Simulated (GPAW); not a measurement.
CrN, 2 atoms in the cell. The structure is hexagonal, space group P-6m2 (No. 187). The conventional cell has a = 2.672 Å, b = 2.672 Å, c = 2.579 Å, α = 90.00°, β = 90.00°, γ = 120.00°. Cr (site symmetry -6m2) has 6 N at 2.01 Å as nearest neighbours. N (site symmetry -6m2) has 6 Cr at 2.01 Å as nearest neighbours. The cell comes from a database or a generator and needn't be the stable form of this composition.

| Item | Value |
| --- | --- |
| Program | GPAW 26.7.0 |
| Task | relaxation of cell and atoms |
| Functional | PBEsol |
| Dispersion | D3(BJ)+ATM |
| Potentials or basis | PAW data sets generated in the run's folder for this functional |
| Cutoff | 800 eV |
| Basis | pw |
| k mesh | 8 × 8 × 8 |
| Occupations | fermi-dirac, width 0.05 eV |
| Spin | collinear spin, ferromagnetic start |
| Starting moments | [3.0, 0.0] μB |
| Maxiter | 150 |
| Optimizer | BFGS |
| Fmax | 0.02 eV/Å |
| Max steps | 60 |
| Convergence | density=1e-05 forces=0.0001 |

Potentials or basis: PAW data sets generated in the run's folder for this functional, pw.

Run with:

```bash
$ gpaw-setup -f PBEsol Cr N
$ OMP_NUM_THREADS=1 python run.py
```

Hardware: 1 thread of Intel(R) Xeon(R) Platinum 8259CL CPU @ 2.50GHz (Skylake/Cascade Lake), with other jobs on the host.

Task: How long does it take, and how much memory?

Result: It took 2.5 min on 1 thread of Intel(R) Xeon(R) Platinum 8259CL CPU @ 2.50GHz (Skylake/Cascade Lake), with other jobs on the host, peak memory 0.23 GiB. Counts: scf iterations 53, plane waves 832, bands 15, k points 50, ion steps 5.
